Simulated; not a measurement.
# AlAu: single points about a listed cell

A set of self-consistent runs on AlAu under moves of single atoms, further strains and shifts, swapped elements, to map its energy surface near the listed cell.

Method: DFT PBEsol, scalar-relativistic, plane waves, PAW.

## Step 1: The system as given

It takes space group Pm-3m (No. 221, cubic). The conventional cell has a = 3.224 Å, b = 3.224 Å, c = 3.224 Å, α = 90.00°, β = 90.00°, γ = 90.00°. Around Al (site symmetry m-3m) lie 8 Au at 2.79 Å. Around Au (site symmetry m-3m) lie 8 Al at 2.79 Å.

Coordinates:

```xyz
2
Lattice="3.2239 0.0000 0.0000 0.0000 3.2239 0.0000 0.0000 0.0000 3.2239" Properties=species:S:1:pos:R:3 pbc="T T T"
Al    0.0000    0.0000    0.0000
Au    1.6120    1.6120    1.6120
```

The structure comes from the Materials Project (structure only).

## Step 2: A distortion of lower symmetry

Against the listed cell: strain xx, yy, zz, yz, xz, xy = -3.8, -2.3, -3.8, +0.0, +0.0, +0.0 %.

Contents of input.yaml:

```yaml
crystal:
  lattice:
    - [3.1007551762, 0.0, 0.0]
    - [0.0, 3.1491143062, 0.0]
    - [0.0, 0.0, 3.1007551762]
  atoms:
    - { symbol: Al, position: [0.0, 0.0, 0.0] }
    - { symbol: Au, position: [0.5, 0.5, 0.5] }
basis:
  ecutwfc: 420
kpoints:
  mp_grid: { grid: [12, 12, 12] }
hamiltonian:
  xc: pbesol
scf:
  occupations: { method: gaussian, width: 0.1 }
output:
  forces: true
  stress: true
  eigenvalues: true
```

On the command line:

```sh
dft run input.yaml --threads 1 --pin off --max-ram 1331MiB --backend cpu --events-out ev --progress --plain --runs-dir out
```

Log, cut to the lines that bear on the results:

```text
Warning: RAYON_NUM_THREADS=1 ignored (pool sized by the plan → 1); use --threads N
[...]
Pseudopotentials: kind: paw
Pseudopotential: Al, paw, valence charge 3, recommended cutoff 420 eV (normal), Al.paw
Pseudopotential: Au, paw, valence charge 19, recommended cutoff 420 eV (normal), Au.paw
Functional definition: PBEsol
[...]
Crystal: 2 atoms, lattice volume = 30.278 Å³
Basis set: ecut = 420 eV, 603 PW (Γ), exchange–correlation on 48×48×48 points (8 copies of the dense FFT grid, shifted against one another)
Bands: 15, of which v1, the nominal top of the filled ones, is band 11 counted from 1 (10 counted from 0)
Symmetry: 16 space group operations
Space group: P4/mmm (ITA 123), of the structure as read, at distance tolerance 3.1e-5 Å
k-points: 196 of 1728
[...]
SCF iter   1: F=—  HF=-13532.177809 eV  |F-HF|=—  |Δ(HF+E_count)|=         —  Δρ=4.43e-3  dr2=6.76e-3  ethr=1.77e-3  ⟨swp⟩=4.6  Hψ=13527  notcnv=0
[...]
SCF iter   6: F=-13532.175814 eV  HF=-13532.175814 eV  |F-HF|=4.16e-8  |Δ(HF+E_count)|=   5.91e-7  Δρ=1.20e-5  dr2=4.98e-8  ethr=4.55e-10  ⟨swp⟩=3.4  Hψ=12487  notcnv=0
the search or the solves at the SCF's close seem to have found levels that the self-consistency loop had missed (the run counts 1). By its estimate they hold under 1e-12 electrons; where the run keeps them, the occupations were computed again with them
[...]
SCF converged after 6 iterations
Free energy (F): -13532.175814 eV
[...]
E sigma→0 (E₀):  -13532.174720 eV
Entropy (-TS):   -0.002190 eV (-1.095 meV/atom)
Fermi energy:    17.329134 eV
[...]
--- Forces (eV/Å), atoms counted from 1 ---
  atom   1  Al    -0.00000000    -0.00000000    -0.00000000
  atom   2  Au     0.00000000    -0.00000000     0.00000000
[...]
--- Stress (GPa, compression-positive) ---
        8.938531      -0.000000       0.000000
       -0.000000       7.948887       0.000000
        0.000000       0.000000       8.938531
  P = ⅓ Tr σ = 8.6087 GPa (86.087 kbar)
--- Band table (eV; the first three rows and the last of 196) ---
  k-point 0: bands = ["-90.0233", "-41.3957", "-41.3846", "-41.3846", "4.8810", "9.8515", "9.8703", "12.1288", "12.1288", "12.1943", "19.7791", "20.2321", "20.2321", "24.6579", "24.8145"]
[...]
```

It took 13 s on 1 thread of an x86-64 CPU, shared host; peak memory 0.38 GiB.

## Step 3: A single atom displaced

Against the listed cell: atom 1 (Al) moved by 0.09 Å.

Contents of input.yaml:

```yaml
crystal:
  lattice:
    - [3.223942, 0.0, 0.0]
    - [0.0, 3.223942, 0.0]
    - [0.0, 0.0, 3.223942]
  atoms:
    - { symbol: Al, position: [0.0254284972, 0.0092867676, 0.0068208423] }
    - { symbol: Au, position: [0.5, 0.5, 0.5] }
basis:
  ecutwfc: 420
kpoints:
  mp_grid: { grid: [12, 12, 12] }
hamiltonian:
  xc: pbesol
scf:
  occupations: { method: gaussian, width: 0.1 }
output:
  forces: true
  stress: true
  eigenvalues: true
```

On the command line:

```sh
dft run input.yaml --threads 1 --pin off --max-ram 1331MiB --backend cpu --events-out ev --progress --plain --runs-dir out
```

Log, cut to the lines that bear on the results:

```text
Warning: RAYON_NUM_THREADS=1 ignored (pool sized by the plan → 1); use --threads N
[...]
[... 4 set-up lines as earlier in the session ...]
[...]
Crystal: 2 atoms, lattice volume = 33.509 Å³
Basis set: ecut = 420 eV, 691 PW (Γ), exchange–correlation on 48×48×48 points (8 copies of the dense FFT grid, shifted against one another)
Bands: 15, of which v1, the nominal top of the filled ones, is band 11 counted from 1 (10 counted from 0)
Symmetry: 1 space group operations
Space group: P1 (ITA 1), of the structure as read, at distance tolerance 3.2e-5 Å
k-points: 868 of 1728 (time reversal used)
[...]
SCF iter   1: F=—  HF=-13532.190855 eV  |F-HF|=—  |Δ(HF+E_count)|=         —  Δρ=4.08e-3  dr2=6.03e-3  ethr=1.77e-3  ⟨swp⟩=4.4  Hψ=59450  notcnv=0
[...]
SCF iter   6: F=-13532.189232 eV  HF=-13532.189232 eV  |F-HF|=4.69e-8  |Δ(HF+E_count)|=   6.62e-7  Δρ=1.15e-5  dr2=5.80e-8  ethr=4.55e-10  ⟨swp⟩=3.5  Hψ=56043  notcnv=0
[...]
SCF converged after 6 iterations
Free energy (F): -13532.189232 eV
[...]
E sigma→0 (E₀):  -13532.187127 eV
Entropy (-TS):   -0.004210 eV (-2.105 meV/atom)
Fermi energy:    15.064397 eV
[...]
--- Forces (eV/Å), atoms counted from 1 ---
  atom   1  Al    -0.12243875    -0.04651624    -0.03426498
  atom   2  Au     0.12221202     0.04642792     0.03419886
[...]
--- Stress (GPa, compression-positive) ---
       -4.991606       0.215351       0.158438
        0.215351      -4.877843       0.059377
        0.158438       0.059377      -4.868972
  P = ⅓ Tr σ = -4.9128 GPa (-49.128 kbar)
--- Band table (eV; the first three rows and the last of 868) ---
  k-point 0: bands = ["-91.7215", "-43.0839", "-43.0832", "-43.0807", "3.7535", "8.4997", "8.5029", "10.3893", "10.3992", "10.4004", "17.9079", "17.9088", "17.9217", "21.7112", "22.4420"]
[...]
```

It took 66 s on 1 thread of an x86-64 CPU, shared host; peak memory 0.74 GiB.

Sizes of the forces (eV/Å): Al1 0.14, Au2 0.14.

## Step 4: Substitution of an element, cell strained: Au → Ir, first probe

What differs from the listed cell: Ir takes all sites of Au, and lengths are scaled by 1.012 as a first guess of the size; strain xx, yy, zz, yz, xz, xy = +4.6, +4.6, +4.6, +0.0, +0.0, +0.0 %.

Contents of input.yaml:

```yaml
crystal:
  lattice:
    - [3.4105317202, 0.0, 0.0]
    - [0.0, 3.4105317202, 0.0]
    - [0.0, 0.0, 3.4105317202]
  atoms:
    - { symbol: Al, position: [0.0, 0.0, 0.0] }
    - { symbol: Ir, position: [0.5, 0.5, 0.5] }
basis:
  ecutwfc: 420
kpoints:
  mp_grid: { grid: [6, 6, 6] }
hamiltonian:
  xc: pbesol
scf:
  occupations: { method: gaussian, width: 0.1 }
output:
  forces: true
  stress: true
  eigenvalues: true
```

On the command line:

```sh
dft run input.yaml --threads 1 --pin off --max-ram 1331MiB --backend cpu --events-out ev --progress --plain --runs-dir out
```

Log, cut to the lines that bear on the results:

```text
[...]
SCF converged after 6 iterations
Free energy (F): -12323.135502 eV
[...]
E sigma→0 (E₀):  -12323.131229 eV
Entropy (-TS):   -0.008546 eV (-4.273 meV/atom)
Fermi energy:    11.143212 eV
[...]
--- Forces (eV/Å), atoms counted from 1 ---
  atom   1  Al     0.00000000    -0.00000000    -0.00000000
  atom   2  Ir     0.00000000     0.00000000     0.00000000
[...]
--- Stress (GPa, compression-positive) ---
      -38.591122       0.000000       0.000000
        0.000000     -38.591122       0.000000
        0.000000       0.000000     -38.591122
  P = ⅓ Tr σ = -38.5911 GPa (-385.911 kbar)
--- Band table (eV; the first three rows and the last of 20) ---
  k-point 0: bands = ["-80.5097", "-37.3223", "-37.3223", "-37.3223", "2.2407", "7.9936", "7.9936", "10.1557", "10.1557", "10.1557", "14.7652", "14.7652", "14.7652", "17.6506"]
[...]
```

It took 2.7 s on 1 thread of an x86-64 CPU, shared host; peak memory 0.3 GiB.

## Step 5: Substitution of an element, cell strained: Au → Ir

Changes to input.yaml since step 4:

```diff
@@ -11,3 +11,3 @@
 kpoints:
-  mp_grid: { grid: [6, 6, 6] }
+  mp_grid: { grid: [12, 12, 12] }
 hamiltonian:
@@ -20 +20,2 @@
   eigenvalues: true
+  populations: true
```

On the command line:

```sh
dft run input.yaml --threads 1 --pin off --max-ram 1331MiB --backend cpu --events-out ev --progress --plain --runs-dir out
```

Log, cut to the lines that bear on the results:

```text
Warning: RAYON_NUM_THREADS=1 ignored (pool sized by the plan → 1); use --threads N
[...]
[... 2 set-up lines as earlier in the session ...]
Pseudopotential: Ir, paw, valence charge 17, recommended cutoff 420 eV (normal), Ir.paw
[... 1 set-up line as earlier in the session ...]
[...]
Crystal: 2 atoms, lattice volume = 39.670 Å³
Basis set: ecut = 420 eV, 751 PW (Γ), exchange–correlation on 48×48×48 points (8 copies of the dense FFT grid, shifted against one another)
Bands: 14, of which v1, the nominal top of the filled ones, is band 10 counted from 1 (9 counted from 0)
Symmetry: 48 space group operations
Space group: Pm-3m (ITA 221), of the structure as read, at distance tolerance 3.4e-5 Å
k-points: 84 of 1728
[...]
SCF iter   1: F=—  HF=-12323.148006 eV  |F-HF|=—  |Δ(HF+E_count)|=         —  Δρ=2.38e-3  dr2=1.78e-3  ethr=1.77e-3  ⟨swp⟩=4.3  Hψ=5573  notcnv=0
[...]
SCF converged after 6 iterations
Free energy (F): -12323.147586 eV
[...]
E sigma→0 (E₀):  -12323.143902 eV
Entropy (-TS):   -0.007368 eV (-3.684 meV/atom)
Fermi energy:    11.163566 eV
[...]
--- Forces (eV/Å), atoms counted from 1 ---
  atom   1  Al    -0.00000000     0.00000000     0.00000000
  atom   2  Ir     0.00000000     0.00000000     0.00000000
[...]
--- Stress (GPa, compression-positive) ---
      -38.655055       0.000000       0.000000
        0.000000     -38.655055       0.000000
        0.000000       0.000000     -38.655055
  P = ⅓ Tr σ = -38.6551 GPa (-386.551 kbar)
--- Band table (eV; the first three rows and the last of 84) ---
  k-point 0: bands = ["-80.4971", "-37.3095", "-37.3095", "-37.3095", "2.2395", "8.0041", "8.0041", "10.1662", "10.1662", "10.1662", "14.7613", "14.7613", "14.7613", "17.6488"]
[...]
--- Löwdin populations: 2 sites ---
  site symbol       q [e]
     0     Al      3.1117
     1     Ir     16.7378
  spilling = 0.007521 (of n_electrons = 20.000000)
```

Wall time 6.7 s (1 thread of an x86-64 CPU, shared host); peak memory 0.34 GiB.

Site by site:

| atom | Löwdin electrons |
| --- | --- |
| Al1 | 3.11 |
| Ir2 | 16.74 |

The Löwdin counts miss 0.15 of the 20 electrons, which the atomic orbitals do not span, so they are no charges.

## Step 6: All points side by side

```
step                                                case  energy (meV/atom)  pressure (GPa)  largest force (eV/Å)  gap on the mesh (eV)
   2                      a distortion of lower symmetry               +0.0             8.6                  0.00                  0.00
   3                             a single atom displaced               -6.2            -4.9                  0.14                  0.00
   5  substitution of an element, cell strained: Au → Ir                n/a           -38.7                  0.00                  0.00
```

Energies are counted from step 2, with the smearing taken to zero. Other atoms or functionals have another zero of energy (n/a). A gap of 0.00 means none on the mesh at this level.

**Reading.** Among the distorted cells of the listed formula and level the largest force, 0.14 eV/Å, comes in step 3, shared by 2 atoms. The distorted cells of the listed formula and level show no gap on the mesh. The runs treat Au, Ir without spin-orbit coupling.
